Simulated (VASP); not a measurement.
# Forces in the RPA: which mistake do these runs share?

Each of these inputs has the same fault, where another one for the same material works.

| Material | What happens |
|---|---|
| CdS, Cm (no. 8) | stops |
| NaCl, P1 (no. 1) | stops |
| Si, C2/m (no. 12) | stops |
| AgCl, P1 (no. 1) | stops |
| GaAs, P1 (no. 1) | stops |

VASP's message: «Currently RPA forces (LRPAFORCES = .TRUE.) can be calculated only with the formalism of euclidean quantum field theory (imaginary time Greens functions). That is, only ALGO = RPAR[K] | G0W0R[K] or similar options are supported».

## Answer

Forces asked of the quartic-scaling algorithm.

The input for CdS that works:

INCAR.step1:
```
SYSTEM = CdS
  ALGO = Normal
  EDIFF = 1E-8
  ENCUT = 300
  GGA = PE
  ISMEAR = 0
  LASPH = .True.
  LCHARG = .False.
  LREAL = .False.
  LWAVE = .True.
  PREC = Accurate
  SIGMA = 0.05
```

INCAR.step2, as INCAR.step1 but for:
```
- ALGO = Normal
- LWAVE = .True.
+ ALGO = RPAR
+ ISIF = 0
+ LFOCKSTD = .True.
+ LRPAFORCE = .True.
+ LWAVE = .False.
+ MAXMEM = 3500
+ NOMEGA = 10
+ PRECFOCK = Normal
```

KPOINTS:
```
Automatic mesh
0
Gamma
  2 2 2
  0 0 0
```

POSCAR:
```
CdS
1.0
    0.0000000000      2.9165000000      2.9165000000
    2.9165000000      0.0000000000      2.9165000000
    2.9165000000      2.9165000000      0.0000000000
Cd S
1 1
Direct
   -0.0025180000      0.0211690000      0.0112930000
    0.7573540000      0.7780340000      0.7347890000
```

Commands (each step's output is kept before the next begins):
```
cat potpaw_PBE.64/Cd_GW/POTCAR potpaw_PBE.64/S_GW/POTCAR > POTCAR
cp INCAR.step1 INCAR
mpirun -np 8 vasp_std > vasp.out
cp INCAR.step2 INCAR
mpirun -np 8 vasp_std > vasp.out
```

Changes against the working input:
```
(step 2)
- ALGO = RPAR
+ ALGO = ACFDT
```
